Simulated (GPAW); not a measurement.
Set up this calculation in GPAW 26.7.0, as an ASE script.

| Quantity | Value |
| --- | --- |
| Task | relaxation of cell and atoms |
| Functional | rSCAN |
| Dispersion | D3(BJ) |
| Potentials or basis | GPAW PAW data sets (gpaw-data 1.2.1) |
| Cutoff | 600 eV |
| Basis | pw |
| k mesh | 6 × 6 × 3 |
| Occupations | fermi-dirac, width 0.05 eV |
| Spin | no spin polarisation |
| Maxiter | 150 |
| Optimizer | LBFGS |
| Fmax | 0.02 eV/Å |
| Max steps | 60 |

The structure of SnSe2 lies in SnSe2.cif:

```cif
data_SnSe2
_cell_length_a 3.81100000
_cell_length_b 3.81100000
_cell_length_c 6.13600000
_cell_angle_alpha 90.00000000
_cell_angle_beta 90.00000000
_cell_angle_gamma 120.00000000
_space_group_name_H-M_alt 'P-3m1'
_space_group_name_Hall '-P 3 2"'
_space_group_IT_number 164
loop_
_space_group_symop_operation_xyz
'x,y,z'
'-x,-y,-z'
'-y,x-y,z'
'y,-x+y,-z'
'-x+y,-x,z'
'x-y,x,-z'
'y,x,-z'
'-y,-x,z'
'x-y,-y,-z'
'-x+y,y,z'
'-x,-x+y,-z'
'x,x-y,z'
loop_
_atom_site_label
_atom_site_type_symbol
_atom_site_symmetry_multiplicity
_atom_site_Wyckoff_symbol
_atom_site_fract_x
_atom_site_fract_y
_atom_site_fract_z
_atom_site_occupancy
Sn1 Sn 1 a 0.0000000000 0.0000000000 0.0000000000 1
Se1 Se 2 d 0.6666666667 0.3333333333 0.7510000000 1
```

These files were run (other wordings do the same):

run.py

```python
from ase.calculators.mixing import SumCalculator
from ase.filters import FrechetCellFilter
from ase.io import read, write
from ase.optimize import LBFGS
from dftd3.ase import DFTD3
from gpaw import GPAW, PW

atoms = read('SnSe2.cif')

calc = GPAW(mode=PW(600),
            xc='MGGA_X_RSCAN+MGGA_C_RSCAN',
            kpts={'size': (6, 6, 3), 'gamma': True},
            occupations={'name': 'fermi-dirac', 'width': 0.05},
            nbands=24,
            convergence={'density': 1e-05, 'energy': 1e-05},
            maxiter=150,
            txt='gpaw.txt')
atoms.calc = SumCalculator([calc, DFTD3(method='rscan', damping='d3bj')])
opt = LBFGS(FrechetCellFilter(atoms), trajectory='relax.traj', logfile='-')
done = opt.run(fmax=0.02, steps=60)
calc.write('gs.gpw')
write('result.traj', atoms)
print('Converged:', done)
print('Cell:', atoms.cell.cellpar().round(4))
print('Volume:', round(atoms.get_volume(), 4))
print(atoms.get_scaled_positions().round(5))
```

Potentials or basis: GPAW PAW data sets (gpaw-data 1.2.1), pw.

Run with:

```console
$ OMP_NUM_THREADS=1 python run.py
```

Results of the run:

- Relaxed volume: 26.10 Å³/atom
- Relaxed cell: a = 3.822 Å, b = 3.822 Å, c = 6.191 Å, α = 90.00°, β = 90.00°, γ = 120.00°
- Space group after relaxing (to 0.05 Å): P-3m1 (No. 164)
- Energy gained by relaxing: 6.8 meV/atom
- Ionic steps: 6
- Pressure after relaxing: -0.1 GPa
- Largest force after relaxing: 0.011 eV/Å
- Band gap on the k mesh: 1.03 eV, indirect (least direct gap 1.50 eV)
- Dispersion energy per atom: -0.205 eV

Caveat: the real-space grid changes only in steps as the cell moves; the PAW data sets were made with another functional, which shifts forces and pressure a little; spin-orbit coupling is left out, which moves the levels of the heavy elements; an odd mesh through Γ misses points on the zone boundary, where band edges often lie.

Run time: 7.6 min on 1 thread of Arm Neoverse V2 (shared host), peak memory 0.88 GiB.
